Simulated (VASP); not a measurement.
CrCuSe2 under changes of volume

One of the cells (18.512 Å³/atom); the others are scaled copies at fixed shape and fractional positions:

```xyz
4
Lattice="1.8257 1.0540 6.4133 -1.8257 1.0540 6.4133 0.0000 -2.1081 6.4133" Properties=species:S:1:pos:R:3 pbc="T T T"
Se    0.0000    0.0000    5.0216
Se    0.0000    0.0000   14.2184
Cu    0.0000    0.0000   16.4694
Cr    0.0000    0.0000    0.0000
```

```yaml
Program: VASP 6.6.1
Functional: PBE
Potentials_or_basis: VASP PAW PBE potentials, release 64 (Se, Cu, Cr_pv)
Cutoff: 520 eV
k_mesh: 9 × 9 × 9
Occupations: fermi-dirac, width 0.05 eV
Spin: collinear spin, ferromagnetic start
Starting_moments: "[0.0, 0.0, 0.6, 3.0] μB"
```

```csv
volume (Å³/atom),energy over the lowest point (meV/atom),pressure (GPa),moment (μB per cell),largest force (eV/Å)
17.757,38.04,8.2,2.98,0.834
18.134,21.23,5.9,2.99,0.823
18.512,?,?,?,?
19.268,0.00,0.3,3.00,0.816
19.646,1.06,-1.2,3.00,0.823
```

Task: What does the run at 18.512 Å³/atom give?

Result: Energy over the lowest point 9.62 meV/atom; pressure 3.8 GPa; moment 3.00 μB per cell; largest force 0.810 eV/Å.

Worked out: A Birch-Murnaghan fit of order 2 (a polynomial in V^(-2/3)) to the other rows has its minimum at 19.34 Å³/atom with B0 = V·E''(V) = 82 GPa at fixed shape and positions, which overstates the stiffness. It gives 9.63 meV/atom at 18.512 Å³/atom, against the run's 9.62, and -dE/dV = 3.9 GPa, against 3.8. A straight line through the other rows of the moment, of slope 0.0101 μB per Å³/atom, gives 2.99 μB, against the run's 3.00.

Energies are extrapolated to zero smearing.

Caveats: only a ferromagnetic start was run, and an antiferromagnetic order may lie lower in energy.

Run times: 5 timed runs behind this (PBE equation of state; inputs of 4 atoms) took 13 to 18 min of wall time each (median 13 min), on one MPI rank of Intel Xeon Platinum 8488C (Sapphire Rapids). Launch command: `mpirun -np 1 vasp_std > vasp.out`. The hosts were shared, so the times are rough.
